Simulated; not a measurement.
Calculated with an electronic-structure code: LaF3, settings compared

Run with:

```bash
dft run input.yaml --threads 1 --pin off --max-ram 2560MiB --backend cpu --events-out ev --progress --plain --runs-dir out
```

input.yaml:

```yaml
crystal:
  lattice:
    - [-1.89602699, 1.89602699, 3.30811182]
    - [1.89602699, -1.89602699, 3.30811182]
    - [1.89602699, 1.89602699, -3.30811182]
  atoms:
    - { symbol: F, position: [0.25, 0.75, 0.5] }
    - { symbol: F, position: [0.75, 0.25, 0.5] }
    - { symbol: La, position: [0.0, 0.0, 0.0] }
    - { symbol: F, position: [0.5, 0.5, 0.0] }
  symmetry: { tolerance: 0.0003 }
kpoints:
  mp_grid: { grid: [7, 7, 7], shift: [0, 0, 0] }
magnetization:
  spin_polarized: false
scf:
  occupations: { method: tetrahedron }
hamiltonian:
  pseudopotentials: { kind: paw }
  xc: r2scan
basis:
  ecutwfc: 500
output:
  forces: true
  stress: true
  eigenvalues: true
  write_density: true
  write_potential: true
  elf: true
  volumetric_format: npy
```

Origin of the cell: a database entry, scaled a little.

Output of this run (shortened):

```
Warning: output.forces, output.stress, relax.cell or npt_langevin: where a Kohn–Sham band that disperses or a degenerate level is filled in part under the method tetrahedron, the forces or th […]
Pseudopotentials: kind: paw
Pseudopotential: F, paw, valence charge 7, recommended cutoff 500 eV (meta_gga), F.paw
Pseudopotential: La, paw, valence charge 11, recommended cutoff 500 eV (meta_gga), La.paw
Functional definition: r2SCAN
  exchange = r2scan_x(k0 = k0, k1 = k1, a1 = a1)
  correlation = r2scan_c
Crystal: 4 atoms, lattice volume = 47.570 Å³
Basis set: ecut = 500 eV, 1193 PW (Γ), exchange–correlation on 128×128×128 points (64 copies of the dense FFT grid, shifted against one another)
Bands: 20, of which v1, the nominal top of the filled ones, is band 16 counted from 1 (15 counted from 0)
Symmetry: 16 space group operations
[… 8 lines left out …]
Initial density: superposition of atomic densities (neutral atoms: chi_scale 0, normalization atom), corrected by the library's trained network
Functional: x = r2scan, c = r2scan; τ floored in thin density (d = 2e-4 eV/Å³)
SCF iter   1: F=—  HF=-8702.655692 eV  Δρ=1.40e-2  dr2=1.05e-1  dr2_τ=1.16e-1
SCF iter   2: F=—  HF=-8702.714820 eV  Δρ=9.08e-3  dr2=1.47e-2  dr2_τ=4.06e-3
SCF iter   3: F=—  HF=-8702.711218 eV  Δρ=2.29e-3  dr2=1.11e-3  dr2_τ=2.23e-4
SCF iter   4: F=—  HF=-8702.711124 eV  Δρ=7.25e-4  dr2=6.15e-5  dr2_τ=1.93e-5  defer=1
SCF iter   5: F=—  HF=-8702.711137 eV  Δρ=1.12e-4  dr2=4.02e-6  dr2_τ=3.48e-7
SCF iter   6: F=—  HF=-8702.711137 eV  Δρ=4.66e-5  dr2=7.01e-7  dr2_τ=5.41e-8
SCF iter   7: F=-8702.711137 eV  HF=-8702.711137 eV  Δρ=7.58e-6  dr2=1.88e-8  dr2_τ=2.23e-9
SCF 1 converged in 7 iterations: F = -8702.711137 eV  dr2 = 1.88e-8
SCF converged after 7 iterations
Stability not checked: this state was not tested for a lower state beside it, because cold or Methfessel-Paxton smearing, or corrected tetrahedra, fill the levels in a way that the test cannot read (fill_not_monotonic; […]
Free energy (F): -8702.711137 eV
Harris-Foulkes:  -8702.711137 eV  (|F-HF|=1.09e-8)
Internal energy: -8702.711137 eV  (E = F + TS)
E sigma→0 (E₀):  -8702.711137 eV
Fermi energy:    8.241813 eV
--- Per-component energies (eV) ---
  E_band       = -39.875314
  E_kinetic    = 819.422501
  E_local      = -1633.860189  (includes V_loc(G=0)·N_el)
  E_nonlocal   = 312.655218
  E_hartree    = 606.330915
  E_xc         = -372.743243
  E_vxc        = -511.771520  (∫ρ·V_xc dr)
  E_paw        = -6047.222084  (= ΣΔE_a)
  E_vpaw       = -271.974714  (= ΣTr[D̂ρ^β])
  E_aug_tail   = 0.003194  (compensation charges beyond the density's cutoff)
  E_vtau       = 32.982966  (kinetic-family band-sum trace: ∫τ·v_τ [+ j·A + Jᵃ·Aᵃ] dr)
  E_ewald      = -2387.271785
  E_core_change = -0.025662  (= ΣΔE_core)
  E_smearing   = -0.000000  (= −TS)
  Σ components = -8702.711137   (vs F -8702.711137, Δ=0.00e0)
--- Forces (eV/Å), atoms counted from 1 ---
  atom   1  F      0.000000    -0.000000     0.000000
  atom   2  F      0.000000    -0.000000     0.000000
  atom   3  La     0.000000     0.000000     0.000000
  atom   4  F      0.000000     0.000000    -0.000000
  max |Σ_I F_I| component: 6.07e-18 eV/Å
--- Stress (GPa, compression-positive) ---
        4.992765       0.000000       0.000000
        0.000000       4.992765       0.000000
        0.000000      -0.000000       4.479031
  P = ⅓ Tr σ = 4.8215 GPa (48.215 kbar)
```

The same input was run again with these changes:

1. `magnetization` { spin_polarized: false } → { spin_polarized: true } (starts: random); `scf.mixing.preconditioner` default → local_kerker; typed moments: F1 0.5, F2 -4, La3 2, F4 1
2. `basis.ecutrho_ratio` default → 9
3. `scf.max_iter` default → 5

```csv
run,end,SCF iterations,P (GPa),max force component (eV/Å),moment (μB),ΔE(σ→0) (meV/atom)
base,converged,7,4.82,0.000,–,0
1,converged,17,4.82,0.000,0.00,0.00
2,converged,7,4.82,0.000,–,0.00
3,SCF not converged,5,–,–,–,–
```

Energies are compared only where functional, datasets, charge and starting cell are the same.

Caveats of the base run: forces and stress under tetrahedra may miss the slope of the energy; no spin-orbit coupling, though heavy elements are present.

Run 1: a starting moment was lost.

The base run ran for 6.9 s of wall time on 1 CPU thread(s) of a shared host, from the program's own first density.
